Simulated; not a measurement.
Method: DFT PBE, scalar-relativistic, plane waves, PAW. Settings: cutoff 420 eV, Γ-centred meshes spaced at most about 0.3 Å⁻¹ (2π included), Gaussian smearing. No spin polarisation.

These are static total energies at zero pressure.

Question: Order these relaxed structures of SiO₂ by energy, lowest first, with the energy over the lowest of them.
A.

```cif
data_structure
_symmetry_space_group_name_H-M 'C2/m'
_symmetry_Int_Tables_number 12
_cell_length_a 5.0097
_cell_length_b 7.6885
_cell_length_c 4.7412
_cell_angle_alpha 90.000
_cell_angle_beta 117.422
_cell_angle_gamma 90.000
_cell_volume 162.10
loop_
_atom_site_label
_atom_site_type_symbol
_atom_site_symmetry_multiplicity
_atom_site_Wyckoff_symbol
_atom_site_fract_x
_atom_site_fract_y
_atom_site_fract_z
_atom_site_occupancy
Si1 Si 4 g 0.50000 0.17928 0.00000 1
Si2 Si 2 d 0.50000 0.00000 0.50000 1
O1 O 4 i 0.69447 0.00000 0.27149 1
O2 O 8 j 0.71219 0.16944 0.78281 1
```

B.

```cif
data_structure
_symmetry_space_group_name_H-M 'Cc'
_symmetry_Int_Tables_number 9
_cell_length_a 8.7422
_cell_length_b 5.1458
_cell_length_c 8.8328
_cell_angle_alpha 90.000
_cell_angle_beta 108.925
_cell_angle_gamma 90.000
_cell_volume 375.87
loop_
_atom_site_label
_atom_site_type_symbol
_atom_site_symmetry_multiplicity
_atom_site_Wyckoff_symbol
_atom_site_fract_x
_atom_site_fract_y
_atom_site_fract_z
_atom_site_occupancy
Si1 Si 4 a 0.12517 0.27517 0.12535 1
Si2 Si 4 a 0.74979 0.27049 0.00016 1
O1 O 4 a 0.13660 0.56197 0.05251 1
O2 O 4 a 0.69170 0.43790 0.52613 1
O3 O 4 a 0.93712 0.22075 0.10886 1
O4 O 4 a 0.23449 0.26377 0.31301 1
```

Answer: B (0 meV/atom), A (285 meV/atom). Forms: B Cc; A C2/m. Counting O atoms around Si (those within 1.25 times the shortest such distance or 1.15 times the sum of covalent radii): B has Si 4; A has Si 6. Origin: A, invented; B, invented, then shaken at random and relaxed again. Shaken at random and relaxed again, A came back. Shaken at random and relaxed again, B came back. The lowest form computed isn't among them: it has space group I-42d (No. 122), 15.5 Å³/atom, is reached from a cell as deposited in COD and lies 1 meV/atom below the best shown.

Cells without such a test can be saddle points. Some types were kept out of the candidates beforehand, so the set may lack a known form.
